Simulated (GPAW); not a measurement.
Runs of GPAW 26.7.0 on Ga. Symmetry: C2/c, No. 15, monoclinic system. The conventional cell has a = 2.766 Å, b = 8.053 Å, c = 3.332 Å, α = 90.00°, β = 92.02°, γ = 90.00°. Ga (site symmetry 2) has 8 Ga at 2.69 to 2.92 Å as nearest neighbours. This isn't the form of Ga at room conditions, which is orthorhombic.

| task | level | potentials or basis | cell | k mesh | optimizer | fmax | max steps | convergence | fermi k mesh | gap on the mesh (eV) | pressure (GPa) | V0 of scaled cells (Å³/atom) | relaxed volume (Å³/atom) | B0 (GPa) | largest force (eV/Å) |
| --- | --- | --- | --- | --- | --- | --- | --- | --- | --- | --- | --- | --- | --- | --- | --- |
| relaxation of cell and atoms | PBEsol+D4 | PAW data sets generated in the run's folder for this functional, pw | relaxed | 7 × 7 × 6 | BFGS | 0.02 eV/Å | 60 | density=1e-05 forces=0.0001 | - | none | 0.1 | - | (b) | - | - |
| equation of state | PBEsol | PAW data sets generated in the run's folder for this functional, pw | as given | 10 × 10 × 8 | - | - | - | - | - | - | - | 18.10 | - | 65 | - |
| equation of state | LDA | the program's PAW data sets (release 1.2.1) made for this functional, pw | as given | 8 × 8 × 7 | - | - | - | - | - | - | - | 17.56 | - | 63 | - |
| equation of state | PBEsol | PAW data sets generated in the run's folder for this functional, pw | as given | 8 × 8 × 7 | - | - | - | - | - | - | - | 18.18 | - | (a) | - |
| single point | PBEsol | PAW data sets generated in the run's folder for this functional, pw | as given | 10 × 10 × 8 | - | - | - | - | - | none | -1.5 | - | - | - | 0.21 |
| relaxation of cell and atoms | PBEsol | PAW data sets generated in the run's folder for this functional, pw | relaxed | 7 × 7 × 6 | BFGS | 0.02 eV/Å | 60 | density=1e-05 forces=0.0001 | - | none | -0.1 | - | 18.27 | - | 0.01 |
| relaxation of cell and atoms | PBEsol+D3(BJ) | PAW data sets generated in the run's folder for this functional, pw | relaxed | 7 × 7 × 6 | BFGS | 0.02 eV/Å | 60 | density=1e-05 forces=0.0001 | - | none | 0.0 | - | 17.46 | - | 0.01 |
| Fermi surface | SCAN | GPAW PAW data sets (gpaw-data 1.2.1), pw | as given | 10 × 10 × 8 | - | - | - | - | 16 × 16 × 12 | none | -2.1 | - | - | - | (c) |

Alike in all rows: no spin polarisation; cutoff (eV) 600; smearing fermi-dirac 0.05 eV.

Q: Estimate the missing entries.

A: (a) 58; (b) 17.56; (c) 0.25.

Caveats: the real-space grid changes only in steps as the cell moves (some runs); the cell was scaled at fixed shape and fractional positions, which overstates the stiffness of a crystal with free parameters, most of all of layers and chains (some runs); pairwise dispersion overbinds metals, which lowers pressure and volume (some runs); the PAW data sets were made with another functional, which shifts forces and pressure a little (some runs).

A k mesh can miss the band edges, and the runs leave out spin-orbit coupling on Ga.

A gap of «none» marks a metal or a gap under the smearing width.

Not every run made on this cell is shown here.

Run times: 8 timed runs behind this needed 61 s to 12 min of wall time each (median 6.2 min), on one thread of Arm Neoverse V2 or Intel Xeon Platinum 8375C (Ice Lake). For example: PBEsol single point, 61 s; LDA equation of state, 4 min; PBEsol cell relaxation, 6.1 min; PBEsol equation of state (2 runs), 5.9 to 6.8 min each; PBEsol+D4 cell relaxation, 6.4 min; PBEsol+D3(BJ) cell relaxation, 6.9 min. This isn't a like-for-like benchmark. The hosts were shared with other jobs.
